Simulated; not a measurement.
# CdTe (F-43m): further runs

Aim: see how the results for CdTe move with the level of theory and the settings. Levels: exchange-only PBE, PBE. Tasks: band structure, single point, equation of state.

All numbers are computed with an electronic-structure code; they aren't measurements. Logs are shortened: lines on timing, memory, paths and dates and some standing lists are left out, and cuts for length are marked.

**What was measured.**

A printed reference work, data compilation reports, for a bulk crystal of CdTe at 0 K: band gap 1.607 eV.

How close the calculation comes is told below.

**1. Starting point**

The structure is cubic, space group F-43m (No. 216). Conventional cell: a = 6.410 Å, b = 6.410 Å, c = 6.410 Å, α = 90.00°, β = 90.00°, γ = 90.00°. Te (site symmetry -43m) is surrounded by 4 Cd at 2.78 Å. Cd (site symmetry -43m) is surrounded by 4 Te at 2.78 Å.

**2. Band structure, exchange-only PBE**

input.yaml

```yaml
crystal:
  lattice:
    - [0.0, 3.205, 3.205]
    - [3.205, 0.0, 3.205]
    - [3.205, 3.205, 0.0]
  atoms:
    - { symbol: Te, position: [0.75, 0.75, 0.75] }
    - { symbol: Cd, position: [0.0, 0.0, 0.0] }
hamiltonian:
  xc: { exchange: pbe, correlation: none }
  pseudopotentials: { kind: paw }
kpoints:
  mp_grid: { grid: [7, 7, 7] }
  band_path:
    path:
      - [[0.0, 0.0, 0.0], [0.5, 0.0, 0.5], [0.5, 0.25, 0.75], [0.375, 0.375, 0.75], [0.0, 0.0, 0.0], [0.5, 0.5, 0.5], [0.625, 0.25, 0.625], [0.5, 0.25, 0.75], [0.5, 0.5, 0.5], [0.375, 0.375, 0.75]]
      - [[0.625, 0.25, 0.625], [0.5, 0.0, 0.5]]
    npoints: 14
scf:
  occupations: { method: fermi_dirac, width: 0.05 }
  n_extra_bands: 6
output:
  forces: true
  stress: true
  eigenvalues: true
  fatbands: false
```

Potentials or basis: built-in PAW.

On the command line:

```console
> dft run input.yaml --threads 2 --pin off --max-ram 5120MiB --backend cpu --events-out ev --progress --plain --runs-dir out
```

What it wrote:

```text
Warning: RAYON_NUM_THREADS=2 ignored (pool sized by the plan → 2); use --threads N
scf.n_extra_bands = 6 over 18 filled bands (N_el = 36.0): the run solves 24 bands
Engine: dft, x86_64-unknown-linux-gnu
Pseudopotentials: kind: paw
Pseudopotential: Te, paw, valence charge 16, recommended cutoff 420 eV (normal), Te.paw
Pseudopotential: Cd, paw, valence charge 20, recommended cutoff 420 eV (normal), Cd.paw
Functional definition: unnamed
  exchange = pbe_x
  correlation = 0
Crystal: 2 atoms, lattice volume = 65.844 Å³
Basis set: ecut = 420 eV, 1243 PW (Γ), exchange–correlation on 64×64×64 points (8 copies of the dense FFT grid, shifted against one another)
Bands: 24, of which v1, the nominal top of the filled ones, is band 18 counted from 1 (17 counted from 0)
Symmetry: 24 space group operations
Space group: F-43m (ITA 216), of the structure as read, at distance tolerance 4.0e-5 Å
k-points: 20 of 343 (time reversal used)
Non-local potential: Te, projectors of the file, l = 0: 2, l = 1: 2, l = 2: 2, l = 3: 2
Non-local potential: Cd, projectors of the file, l = 0: 3, l = 1: 2, l = 2: 2, l = 3: 1
PAW form: soft (Blöchl's): semilocal exchange-correlation on the pseudo side does not see the compensation charge
PAW frozen core: Te, regenerated for the run's functional, and the local potential with it (the file was generated under x = pbe(κ = 0.804, μ = 0.2195149727645171), c = pbe(β = 0.06672455060314922))
PAW frozen core: Cd, regenerated for the run's functional, and the local potential with it (the file was generated under x = pbe(κ = 0.804, μ = 0.2195149727645171), c = pbe(β = 0.06672455060314922))
PAW one-centre angular grid: Te, 590 points (default); XC on 64 Gauss nodes
PAW one-centre angular grid: Cd, 590 points (default); XC on 64 Gauss nodes
Initial density: superposition of atomic densities (neutral atoms: chi_scale 0, normalization atom), corrected by the library's trained network
Initial wavefunctions: pseudopotential atomic-orbital guess
Functional: x = pbe(κ = 0.804, μ = 0.2195149727645171), c = none
SCF iter   1: F=—  HF=-15088.740223 eV  |F-HF|=—  |Δ(HF+E_count)|=         —  Δρ=7.59e-3  dr2=2.65e-2  ethr=1.77e-3  ⟨swp⟩=6.0  Hψ=2292  notcnv=0  defer=4
preconditioner: auto → none  [insulator: Δε(μ)=0.816 eV  Ē_g=12.811 eV  σ=0.050 eV  W_gap=1.00  n_scr=14 (ndim 8)  ℏωp=19.4 eV  f_vac=0.179  D(μ)=0.00/eV (n_scr^D=0)  ε∞_Penn≈3.3]
SCF iter   2: F=—  HF=-15088.729395 eV  |F-HF|=—  |Δ(HF+E_count)|=   1.08e-2  Δρ=1.89e-3  dr2=1.90e-3  ethr=7.36e-5  ⟨swp⟩=2.1  Hψ=1073  notcnv=0  defer=29
SCF iter   3: F=—  HF=-15088.728900 eV  |F-HF|=—  |Δ(HF+E_count)|=   4.95e-4  Δρ=7.14e-4  dr2=1.58e-4  ethr=5.28e-6  ⟨swp⟩=2.0  Hψ=773  notcnv=0  defer=29
SCF iter   4: F=—  HF=-15088.728930 eV  |F-HF|=—  |Δ(HF+E_count)|=   2.98e-5  Δρ=2.91e-4  dr2=2.35e-5  ethr=4.39e-7  ⟨swp⟩=2.0  Hψ=605  notcnv=0  defer=29
SCF iter   5: F=—  HF=-15088.728952 eV  |F-HF|=—  |Δ(HF+E_count)|=   2.22e-5  Δρ=3.41e-5  dr2=3.59e-7  ethr=6.54e-8  ⟨swp⟩=2.0  Hψ=631  notcnv=0  defer=29
SCF iter   6: F=-15088.728952 eV  HF=-15088.728952 eV  |F-HF|=5.85e-9  |Δ(HF+E_count)|=   5.22e-7  Δρ=3.60e-6  dr2=3.72e-9  ethr=2.78e-10  ⟨swp⟩=9.4  Hψ=2403  notcnv=0
SCF 1 converged in 6 iterations: F = -15088.728952 eV  dr2 = 3.72e-9
NSCF: frozen V_eff on 142 k-points
SCF converged after 6 iterations
Free energy (F): -15088.728952 eV
Harris-Foulkes:  -15088.728952 eV  (|F-HF|=5.85e-9)
Internal energy: -15088.728950 eV  (E = F + TS)
E sigma→0 (E₀):  -15088.728951 eV
Entropy (-TS):   -0.000003 eV (-0.001 meV/atom)
Fermi energy:    9.836304 eV
--- Per-component energies (eV) ---
  E_band       = -719.635959
  E_kinetic    = 687.828011
  E_local      = -5331.602753  (includes V_loc(G=0)·N_el)
  E_nonlocal   = -289.069910
  E_hartree    = 2698.760728
  E_xc         = -276.507468
  E_vxc        = -298.872060  (∫ρ·V_xc dr)
  E_paw        = -8623.628201  (= ΣΔE_a)
  E_vpaw       = -885.438250  (= ΣTr[D̂ρ^β])
  E_aug_tail   = -0.000223  (compensation charges beyond the density's cutoff)
  E_ewald      = -3954.745301
  E_core_change = 0.236168  (= ΣΔE_core)
  E_smearing   = -0.000003  (= −TS)
  E_closure    = 0.000000  (closes the sum)
  Σ components = -15088.728952   (vs F -15088.728952, Δ=0.00e0)
--- Forces (eV/Å), atoms counted from 1 ---
  atom   1  Te     0.00000000     0.00000000     0.00000000
  atom   2  Cd    -0.00000000     0.00000000     0.00000000
  max |Σ_I F_I| component: 1.23e-16 eV/Å
--- Stress (GPa, compression-positive) ---
       11.461136       0.000000      -0.000000
        0.000000      11.461136       0.000000
       -0.000000       0.000000      11.461136
  P = ⅓ Tr σ = 11.4611 GPa (114.611 kbar)
--- Band table (eV; the first three rows and the last of 20) ---
  k-point 0: bands = ["-92.6908", "-53.7579", "-53.7579", "-53.7579", "-26.4395", "-26.4395", "-26.4395", "-26.4292", "-26.4292", "-1.9920", "1.0492", "1.0492", "1.0492", "1.3354", "1.3354", "9.3897", "9.3897", "9.3897", "10.2210", "13.9923", "13.9923", "13.9923", "16.9905", "18.9766"]
  k-point 1: bands = ["-92.6908", "-53.7579", "-53.7579", "-53.7579", "-26.4395", "-26.4395", "-26.4395", "-26.4292", "-26.4292", "-1.9105", "1.0650", "1.0650", "1.1101", "1.3342", "1.3342", "7.9138", "9.2036", "9.2036", "11.1890", "14.0663", "14.2659", "14.2659", "17.8466", "18.0911"]
  k-point 2: bands = ["-92.6908", "-53.7580", "-53.7579", "-53.7579", "-26.4396", "-26.4393", "-26.4393", "-26.4291", "-26.4291", "-1.7258", "1.0969", "1.0969", "1.3225", "1.3361", "1.3361", "6.1747", "8.8463", "8.8463", "11.3871", "14.6077", "14.6077", "15.2465", "17.6495", "18.1089"]
  k-point 19: bands = ["-92.6908", "-53.7580", "-53.7580", "-53.7579", "-26.4396", "-26.4393", "-26.4388", "-26.4292", "-26.4288", "-1.4361", "1.1762", "1.1930", "1.3012", "1.3380", "1.9147", "5.0557", "6.7515", "7.4700", "13.1067", "14.2499", "15.3699", "16.2212", "18.3872", "19.7580"]
```

It took 6.3 s on 2 threads of Intel Xeon Platinum 8259CL at 2.50GHz (Skylake/Cascade Lake), shared host; peak memory 0.44 GiB.

What came out:

| Quantity | Value |
| --- | --- |
| Free energy | -15088.7290 eV |
| Pressure | 11.5 GPa |
| Band gap on the k mesh | 0.83 eV, direct |
| Band gap along the path | 0.83 eV, direct |

Levels at the corners of the path, in eV from the valence-band top:
```csv
point,band 14,band 15,band 16,band 17,band 18,band 19,band 20,band 21,band 22,band 23
Γ,-8.05,-8.05,0.00,0.00,0.00,0.83,4.60,4.60,4.60,7.60
X,-8.02,-7.54,-4.46,-1.97,-1.97,2.60,2.68,9.05,9.27,9.27
W,-8.06,-7.45,-4.35,-2.44,-2.32,4.31,4.74,5.62,6.39,9.84
K,-8.04,-7.49,-4.37,-2.68,-1.64,2.90,4.57,7.47,7.53,8.00
Γ,-8.05,-8.05,0.00,0.00,0.00,0.83,4.60,4.60,4.60,7.60
L,-8.04,-7.69,-4.60,-0.82,-0.82,1.84,5.21,5.21,7.17,8.82
U,-8.04,-7.49,-4.37,-2.68,-1.64,2.90,4.57,7.47,7.53,8.00
W,-8.06,-7.45,-4.35,-2.44,-2.32,4.31,4.74,5.62,6.39,9.84
L,-8.04,-7.69,-4.60,-0.82,-0.82,1.84,5.21,5.21,7.17,8.82
K,-8.04,-7.49,-4.37,-2.68,-1.64,2.90,4.57,7.47,7.53,8.00
U,-8.04,-7.49,-4.37,-2.68,-1.64,2.90,4.57,7.47,7.53,8.00
X,-8.02,-7.54,-4.46,-1.97,-1.97,2.60,2.68,9.05,9.27,9.27
```

Caveat: spin-orbit coupling is left out, which moves the levels of the heavy elements; the PAW data sets come from PBE, with cores solved anew for the run's functional, which leaves a small shift of forces and pressure.

**3. Band structure, PBE**

Edit input.yaml of step 2 so:

```diff
@@ -9,4 +9,4 @@
 hamiltonian:
-  xc: { exchange: pbe, correlation: none }
-  pseudopotentials: { kind: paw }
+  xc: pbe
+  pseudopotentials: { kind: paw, partial_waves: polarizable }
 kpoints:
```

Potentials or basis: built-in PAW polarizable.

On the command line:

```console
> dft run input.yaml --threads 2 --pin off --max-ram 5120MiB --backend cpu --events-out ev --progress --plain --runs-dir out
```

Run time: 6.1 s. Hardware: 2 threads of Intel Xeon Platinum 8259CL at 2.50GHz (Skylake/Cascade Lake), shared host; peak memory 0.49 GiB.

The run converged. Its results:

| Quantity | Value |
| --- | --- |
| Free energy | -15235.2573 eV |
| Pressure | 4.2 GPa |
| Band gap on the k mesh | 0.87 eV, direct |
| Band gap along the path | 0.87 eV, direct |

Levels at the corners of the path, in eV from the valence-band top:
```
point  band 15  band 16  band 17  band 18  band 19  band 20  band 21  band 22
    Γ    -8.11     0.00     0.00     0.00     0.87     4.60     4.60     4.60
    X    -7.58    -4.46    -1.98    -1.98     2.54     2.67     9.00     9.31
    W    -7.49    -4.34    -2.45    -2.33     4.37     4.68     5.61     6.30
    K    -7.53    -4.36    -2.70    -1.64     2.88     4.57     7.42     7.55
    Γ    -8.11     0.00     0.00     0.00     0.87     4.60     4.60     4.60
    L    -7.73    -4.61    -0.82    -0.82     1.86     5.20     5.20     7.08
    U    -7.53    -4.36    -2.70    -1.64     2.88     4.57     7.42     7.55
    W    -7.49    -4.34    -2.45    -2.33     4.37     4.68     5.61     6.30
    L    -7.73    -4.61    -0.82    -0.82     1.86     5.20     5.20     7.08
    K    -7.53    -4.36    -2.70    -1.64     2.88     4.57     7.42     7.55
    U    -7.53    -4.36    -2.70    -1.64     2.88     4.57     7.42     7.55
    X    -7.58    -4.46    -1.98    -1.98     2.54     2.67     9.00     9.31
```

Caveat: spin-orbit coupling is left out, which moves the levels of the heavy elements.

**4. Single point, PBE, 30.95 Å³/atom (volume scaled by 0.94)**

input.yaml

```yaml
crystal:
  lattice:
    - [0.0, 3.1395734784, 3.1395734784]
    - [3.1395734784, 0.0, 3.1395734784]
    - [3.1395734784, 3.1395734784, 0.0]
  atoms:
    - { symbol: Te, position: [0.75, 0.75, 0.75] }
    - { symbol: Cd, position: [0.0, 0.0, 0.0] }
hamiltonian:
  xc: pbe
  pseudopotentials: { kind: nc, accuracy: stringent }
kpoints:
  mp_grid: { grid: [7, 7, 7] }
scf:
  occupations: { method: fermi_dirac, width: 0.05 }
output:
  forces: true
  stress: true
  eigenvalues: true
```

Potentials or basis: PseudoDojo stringent (PBE files).

On the command line:

```console
> dft run input.yaml --threads 2 --pin off --max-ram 5120MiB --backend cpu --events-out ev --progress --plain --runs-dir out
```

Run time: 12 s. Hardware: 2 threads of Intel Xeon Platinum 8259CL at 2.50GHz (Skylake/Cascade Lake), shared host; peak memory 0.62 GiB.

The run converged. Its results:

```yaml
Free_energy: -12399.9943 eV
Pressure: 8.1 GPa
Band_gap_on_the_k_mesh: 1.06 eV, direct
```

Caveat: odd divisions of the mesh miss points on the zone boundary, where band edges often lie, so the gap on the mesh can be too wide; spin-orbit coupling is left out, which moves the levels of the heavy elements.

**5. Single point, PBE, 31.60 Å³/atom (volume scaled by 0.96)**

Edit input.yaml of step 4 so:

```diff
@@ -2,5 +2,5 @@
   lattice:
-    - [0.0, 3.1395734784, 3.1395734784]
-    - [3.1395734784, 0.0, 3.1395734784]
-    - [3.1395734784, 3.1395734784, 0.0]
+    - [0.0, 3.1616838793, 3.1616838793]
+    - [3.1616838793, 0.0, 3.1616838793]
+    - [3.1616838793, 3.1616838793, 0.0]
   atoms:
```

On the command line:

```console
> dft run input.yaml --threads 2 --pin off --max-ram 5120MiB --backend cpu --events-out ev --progress --plain --runs-dir out
```

Run time: 14 s. Hardware: 2 threads of Intel Xeon Platinum 8259CL at 2.50GHz (Skylake/Cascade Lake), shared host; peak memory 0.63 GiB.

The run converged. Its results:

* Free energy: -12400.0550 eV
* Pressure: 6.7 GPa
* Band gap on the k mesh: 1.00 eV, direct

Caveat: odd divisions of the mesh miss points on the zone boundary, where band edges often lie, so the gap on the mesh can be too wide; spin-orbit coupling is left out, which moves the levels of the heavy elements.

**6. Single point, PBE, 32.26 Å³/atom (volume scaled by 0.98)**

Edit input.yaml of step 5 so:

```diff
@@ -2,5 +2,5 @@
   lattice:
-    - [0.0, 3.1616838793, 3.1616838793]
-    - [3.1616838793, 0.0, 3.1616838793]
-    - [3.1616838793, 3.1616838793, 0.0]
+    - [0.0, 3.1834892848, 3.1834892848]
+    - [3.1834892848, 0.0, 3.1834892848]
+    - [3.1834892848, 3.1834892848, 0.0]
   atoms:
@@ -19 +19,5 @@
   eigenvalues: true
+  write_density: true
+  write_potential: true
+  elf: true
+  volumetric_format: npy
```

Potentials or basis: PseudoDojo stringent (PBE files).

On the command line:

```console
> dft run input.yaml --threads 2 --pin off --max-ram 5120MiB --backend cpu --events-out ev --progress --plain --runs-dir out
```

Run time: 18 s. Hardware: 2 threads of Intel Xeon Platinum 8259CL at 2.50GHz (Skylake/Cascade Lake), shared host; peak memory 0.67 GiB.

The run converged. Its results:

- Free energy: -12400.1047 eV
- Pressure: 5.4 GPa
- Band gap on the k mesh: 0.93 eV, direct

Caveat: odd divisions of the mesh miss points on the zone boundary, where band edges often lie, so the gap on the mesh can be too wide; spin-orbit coupling is left out, which moves the levels of the heavy elements.

**7. Single point, PBE, 32.92 Å³/atom**

Edit input.yaml of step 6 so:

```diff
@@ -2,5 +2,5 @@
   lattice:
-    - [0.0, 3.1834892848, 3.1834892848]
-    - [3.1834892848, 0.0, 3.1834892848]
-    - [3.1834892848, 3.1834892848, 0.0]
+    - [0.0, 3.205, 3.205]
+    - [3.205, 0.0, 3.205]
+    - [3.205, 3.205, 0.0]
   atoms:
```

On the command line:

```console
> dft run input.yaml --threads 2 --pin off --max-ram 5120MiB --backend cpu --events-out ev --progress --plain --runs-dir out
```

It took 19 s on 2 threads of Intel Xeon Platinum 8259CL at 2.50GHz (Skylake/Cascade Lake), shared host; peak memory 0.66 GiB.

It converged, with:

* Free energy: -12400.1443 eV
* Pressure: 4.3 GPa
* Band gap on the k mesh: 0.87 eV, direct

Caveat: odd divisions of the mesh miss points on the zone boundary, where band edges often lie, so the gap on the mesh can be too wide; spin-orbit coupling is left out, which moves the levels of the heavy elements.

**8. Single point, PBE, 33.58 Å³/atom (volume scaled by 1.02)**

Edit input.yaml of step 7 so:

```diff
@@ -2,5 +2,5 @@
   lattice:
-    - [0.0, 3.205, 3.205]
-    - [3.205, 0.0, 3.205]
-    - [3.205, 3.205, 0.0]
+    - [0.0, 3.2262257841, 3.2262257841]
+    - [3.2262257841, 0.0, 3.2262257841]
+    - [3.2262257841, 3.2262257841, 0.0]
   atoms:
@@ -19,5 +19 @@
   eigenvalues: true
-  write_density: true
-  write_potential: true
-  elf: true
-  volumetric_format: npy
```

On the command line:

```console
> dft run input.yaml --threads 2 --pin off --max-ram 5120MiB --backend cpu --events-out ev --progress --plain --runs-dir out
```

It took 13 s on 2 threads of Intel Xeon Platinum 8259CL at 2.50GHz (Skylake/Cascade Lake), shared host; peak memory 0.68 GiB.

The run converged. Its results:

| Item | Value |
| --- | --- |
| Free energy | -12400.1750 eV |
| Pressure | 3.2 GPa |
| Band gap on the k mesh | 0.81 eV, direct |

Caveat: odd divisions of the mesh miss points on the zone boundary, where band edges often lie, so the gap on the mesh can be too wide; spin-orbit coupling is left out, which moves the levels of the heavy elements.

**9. Single point, PBE, 34.24 Å³/atom (volume scaled by 1.04)**

Edit input.yaml of step 8 so:

```diff
@@ -2,5 +2,5 @@
   lattice:
-    - [0.0, 3.2262257841, 3.2262257841]
-    - [3.2262257841, 0.0, 3.2262257841]
-    - [3.2262257841, 3.2262257841, 0.0]
+    - [0.0, 3.2471758892, 3.2471758892]
+    - [3.2471758892, 0.0, 3.2471758892]
+    - [3.2471758892, 3.2471758892, 0.0]
   atoms:
```

Potentials or basis: PseudoDojo stringent (PBE files).

On the command line:

```console
> dft run input.yaml --threads 2 --pin off --max-ram 5120MiB --backend cpu --events-out ev --progress --plain --runs-dir out
```

It took 14 s on 2 threads of Intel Xeon Platinum 8259CL at 2.50GHz (Skylake/Cascade Lake), shared host; peak memory 0.67 GiB.

Results (log left out):

```yaml
Free_energy: -12400.1977 eV
Pressure: 2.3 GPa
Band_gap_on_the_k_mesh: 0.75 eV, direct
```

Caveat: odd divisions of the mesh miss points on the zone boundary, where band edges often lie, so the gap on the mesh can be too wide; spin-orbit coupling is left out, which moves the levels of the heavy elements.

**10. Single point, PBE, 34.90 Å³/atom (volume scaled by 1.06)**

Edit input.yaml of step 9 so:

```diff
@@ -2,5 +2,5 @@
   lattice:
-    - [0.0, 3.2471758892, 3.2471758892]
-    - [3.2471758892, 0.0, 3.2471758892]
-    - [3.2471758892, 3.2471758892, 0.0]
+    - [0.0, 3.2678590959, 3.2678590959]
+    - [3.2678590959, 0.0, 3.2678590959]
+    - [3.2678590959, 3.2678590959, 0.0]
   atoms:
```

On the command line:

```console
> dft run input.yaml --threads 2 --pin off --max-ram 5120MiB --backend cpu --events-out ev --progress --plain --runs-dir out
```

It took 14 s on 2 threads of Intel Xeon Platinum 8259CL at 2.50GHz (Skylake/Cascade Lake), shared host; peak memory 0.69 GiB.

It converged, with:

| Property | Result |
| --- | --- |
| Free energy | -12400.2132 eV |
| Pressure | 1.5 GPa |
| Band gap on the k mesh | 0.69 eV, direct |

Caveat: odd divisions of the mesh miss points on the zone boundary, where band edges often lie, so the gap on the mesh can be too wide; spin-orbit coupling is left out, which moves the levels of the heavy elements.

**11. Equation of state, PBE**

Potentials or basis: PseudoDojo stringent.

This step only gathers the single runs of the series.

What came out:

```yaml
Equilibrium_volume: "36.26 Å³/atom (rough: see the caveat)"
Bulk_modulus: 35 GPa (rough)
```

Energy against volume, from the lowest point:
```
volume (Å³/atom)  energy (meV/atom)
          30.947             109.42
          31.605              79.07
          32.263              54.26
          32.922              34.43
          33.580              19.06
          34.239               7.72
          34.897               0.00
```

Caveat: the minimum lies near or beyond the end of the volumes run. Spin-orbit coupling is left out, which matters for the levels of Te.

**12. Overview**

| task | level | potentials or basis | cutoff (eV) | points for each segment of the path | gap on the mesh (eV) | pressure (GPa) |
| --- | --- | --- | --- | --- | --- | --- |
| band structure | exchange-only PBE | built-in PAW | 420 | 14 | 0.83 | 11.5 |
| band structure | PBE | built-in PAW polarizable | 420 | 14 | 0.87 | 4.2 |
| equation of state | PBE | PseudoDojo stringent | 1633 | - | - | - |

Alike in all rows: no spin polarisation; cell as given; k mesh 7 × 7 × 7; smearing fermi-dirac 0.05 eV.

Caveats: spin-orbit coupling is left out, which moves the levels of the heavy elements (some runs); the PAW data sets come from PBE, with cores solved anew for the run's functional, which leaves a small shift of forces and pressure (some runs); the minimum lies near or beyond the end of the volumes run (some runs).

Absolute energies hang on the potentials; compare differences alone.

**13. Against experiment**

Step 2. A measured gap of CdTe is 1.607 eV (0 K; a printed reference work, data compilation); the calculated 0.83 eV misses it by -0.78 eV. Spin-orbit coupling on Cd, Te is left out. The value is that of exchange-only PBE, without temperature or zero-point motion.

Step 3. Against the measured gap of CdTe, 1.607 eV (0 K; a printed reference work, data compilation), the calculated 0.87 eV is off by -0.73 eV. Spin-orbit coupling on Cd, Te is left out. The value is that of PBE, without temperature or zero-point motion. Semilocal functionals fall short of measured gaps as a rule.
